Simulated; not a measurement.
Computed with an electronic-structure code, not measured. Plane-wave DFT: an element X is put into a periodic supercell of the crystal below and the atoms relax. X is one of the candidates, and is told by the neutral defect's formation energy over the elements (uncorrected), its moments where the run had spin, and its relaxed neighbours, eight at most.

```
cell
1.0
     5.1609    0.0000   -0.0054
     0.0000    5.2121    0.0000
    -0.8931    0.0000    5.2769
Hf O
4 8
Direct
  0.2757 0.4571 0.7084
  0.7243 0.9571 0.7916
  0.7243 0.5429 0.2916
  0.2757 0.0429 0.2084
  0.4492 0.7428 0.9766
  0.5508 0.2428 0.5234
  0.5508 0.2572 0.0234
  0.4492 0.7572 0.4766
  0.0671 0.3286 0.3484
  0.9329 0.8286 0.1516
  0.9329 0.6714 0.6516
  0.0671 0.1714 0.8484
```

| quantity | value |
| --- | --- |
| host atoms in supercell | 24 |
| functional | PBE |
| wave cutoff | 420 eV |
| k mesh | 2, 2, 2 |
| k shift | 0.5, 0.5, 0.5 mesh steps |
| gaussian smearing | 0.02 eV |
| start displacement | 0 angstrom |
| electrons started on | no chosen atoms |
| candidate elements | F, Cu, Se, Nb, In, Bi |
| found formation energy | 7.965 eV |
| found largest move from host sites | 0.327 angstrom |

| supercell vector | supercell times a (host cell vectors) | supercell times b (host cell vectors) | supercell times c (host cell vectors) |
| --- | --- | --- | --- |
| A | 1 | 0 | 1 |
| B | -1 | 1 | 0 |
| C | -1 | -1 | 0 |

| change element | change kind | change place a (host cell vectors) | change place b (host cell vectors) | change place c (host cell vectors) |
| --- | --- | --- | --- | --- |
| X | on O | 0.4492 | -0.2572 | 0.9766 |

```csv
found neighbour element,found neighbour distance (angstrom)
Hf,2.327
Hf,2.369
Hf,2.5
Hf,2.506
O,2.713
O,2.728
O,2.791
O,2.798
```

Task: Which element is X?

Result: Se.

Caveats: the supercell is small.

Timing: 5 timed runs behind this (inputs of 12 to 24 atoms) took 1.9 to 44 s of wall time each (median 27 s), on 8 threads of Arm Neoverse V1. Of these: PBE single point (24 atoms), 1.9 s; PBE cell relaxation (2 runs, 12 atoms), 27 to 28 s each; PBE relaxation (24 atoms), 44 s. Launch command: `dft run input.yaml --threads 8 --pin off --max-ram 16384MiB --backend cpu --events-out ev --progress --plain --runs-dir out`. This isn't a like-for-like benchmark. The machines were shared with other jobs. The program was a development build.
